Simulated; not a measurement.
# Structure optimisation: iodine, solid I2 (Cmce)

These are results of DFT, PBEsol, plane waves (420 eV) with PAW, scalar-relativistic, not measurements. The PAW files were generated under PBE, with cores re-solved for the functional.

k-point mesh 5×5×2, Fermi-Dirac smearing 0.05 eV, no spin polarisation. Cell and atoms relax.

Starting structure:

```xyz
4
Lattice="3.5795 -2.3457 0.0000 3.5795 2.3457 0.0000 0.0000 0.0000 9.8014" Properties=species:S:1:pos:R:3 pbc="T T T"
I     3.5795   -1.6233    1.1509
I     3.5795   -0.7225    6.0516
I     3.5795    1.6233    8.6505
I     3.5795    0.7225    3.7498
```

Question: What cell does the relaxation end in?

Answer: Cmce with a = 7.516 Å, b = 4.347 Å, c = 9.728 Å; 39.73 Å³ per atom against 41.15 at the start (-3.4 %).

Question: How much energy does the relaxation gain?

Answer: 29.6 meV per atom.

Path of the relaxation (the plane waves are chosen anew near the end, which can shift the energy a little):

```csv
step,E − E(final) (meV/atom),V (Å³/atom),P (GPa),max force (eV/Å)
0,29.59,41.149,-0.24,0.439
1,21.36,38.408,1.50,0.261
2,5.18,39.681,-0.58,0.088
3,1.98,39.295,0.00,0.027
4,0.68,39.239,0.08,0.038
5,-0.17,39.614,0.03,0.008
6,-0.22,39.732,0.03,0.009
7,0.00,39.732,0.02,0.009
```

Timing: a run of the PBEsol relaxation behind this (4 atoms in its input) took 28 s of wall time on 4 threads (processor not recorded). The program was a development build.
